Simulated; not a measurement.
Equilibrium volume of Nb by functional

```cif
data_structure
_symmetry_space_group_name_H-M 'Fm-3m'
_symmetry_Int_Tables_number 225
_cell_length_a 4.2300
_cell_length_b 4.2300
_cell_length_c 4.2300
_cell_angle_alpha 90.000
_cell_angle_beta 90.000
_cell_angle_gamma 90.000
_cell_volume 75.69
loop_
_atom_site_label
_atom_site_type_symbol
_atom_site_symmetry_multiplicity
_atom_site_Wyckoff_symbol
_atom_site_fract_x
_atom_site_fract_y
_atom_site_fract_z
_atom_site_occupancy
Nb1 Nb 4 a 0.00000 0.00000 0.00000 1
```

The runs use the primitive cell with vectors (0.000, 2.115, 2.115), (2.115, 0.000, 2.115), (2.115, 2.115, 0.000) Å, to which the k mesh refers.

The cell is COD entry 1534903, as deposited and not checked against the literature; nothing was relaxed.

All-electron LAPW, scalar-relativistic.

Sampling and basis: a Γ-centred 13×13×13 k mesh, Fermi–Dirac smearing of 0.08 eV, basis error target 0.25 meV/atom, no spin polarisation.

With PBE, a Birch–Murnaghan fit over five volumes gives V0 = 18.79 Å³/atom, B0 = 164.6 GPa and B0′ = 3.68. At the listed cell (18.92 Å³/atom) the functionals give these pressures:

| functional | P (GPa) |
| --- | --- |
| PBE | -1.11 |
| LDA | -10.28 |
| PBEsol | -6.65 |
| r²SCAN | -1.90 |

(1) Taking the stiffness at this cell, B = B0 + B0′P = 160.5 GPa, to hold for all functionals, estimate each one's zero-pressure volume for this shape.

(2) A second PBEsol run at V/V(cell) = 1.04 gives -12.13 GPa. Use both PBEsol points to improve its estimate.

Answers

(1) Murnaghan's form from the cell, V0 = V (1 − B0′P/B)^(−1/B0′), gives LDA 17.86, PBEsol 18.21, r²SCAN 18.70 Å³/atom, against 18.79 for PBE; in length, LDA -1.7 %, PBEsol -1.1 %, r²SCAN -0.2 % from PBE. Each functional's own stiffness differs, by 20 to 30 % at times, and the shifts of volume are uncertain by as much.

(2) The mean modulus over that step is −ΔP/Δln V = 140 GPa. A Murnaghan curve with the same B0′ through both points has B0 = 175 GPa and V0 = 18.16 Å³/atom, which replaces the first estimate of 18.21.

Time and hardware: 17 timed runs behind this took 4.7 to 9.4 s of wall time each (median 6.7 s), on one thread of Arm Neoverse V2 or Intel Xeon 6975P-C (Granite Rapids), where recorded. Launch command of the longest: `dft run input.yaml --threads 1 --pin off --max-ram 2048MiB --backend cpu --events-out ev --progress --plain --runs-dir out`. Some hosts were shared, and the program was a development build.
